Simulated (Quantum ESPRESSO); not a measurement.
Ru, 2 atoms in the cell. It takes space group P6_3/mmc (No. 194, hexagonal). Conventional cell: a = 2.706 Å, b = 2.706 Å, c = 4.282 Å, α = 90.00°, β = 90.00°, γ = 120.00°. Ru (site symmetry -6m2) is surrounded by 12 Ru at 2.65 to 2.71 Å. 

| Quantity | Value |
| --- | --- |
| Program | Quantum ESPRESSO 7.5 |
| Task | single point |
| Functional | PBE0 |
| Potentials or basis | SG15 PBE 1.2 |
| Cutoff | 952 eV |
| Density cutoff | 3810 eV |
| k mesh | 6 × 6 × 3 |
| Occupations | fermi-dirac, width 0.05 eV |
| Spin | no spin polarisation |
| q mesh for exact exchange | 6 × 6 × 3 |
| Cutoff for exact exchange | 1904.8 eV |
| Mixing beta | 0.5 |
| Most SCF iterations | 120 |
| SCF threshold | 1e-07 Ry |

Potentials or basis: SG15 PBE 1.2.

Command:

```sh
$ OMP_NUM_THREADS=1 mpirun -n 2 pw.x -nk 2 -in pw.in > pw.out
```

Hardware: 2 MPI ranks on Intel(R) Xeon(R) Platinum 8259CL CPU @ 2.50GHz (Skylake/Cascade Lake), on a shared host.

Question: How long does it take, and how much memory?

Answer: Wall time 7.9 min on 2 MPI ranks on Intel(R) Xeon(R) Platinum 8259CL CPU @ 2.50GHz (Skylake/Cascade Lake), with other jobs on the host, peak memory 1.1 GiB a rank. Counts: scf iterations 9, k pools 2, bands 22, k points 14, g dense 14509.
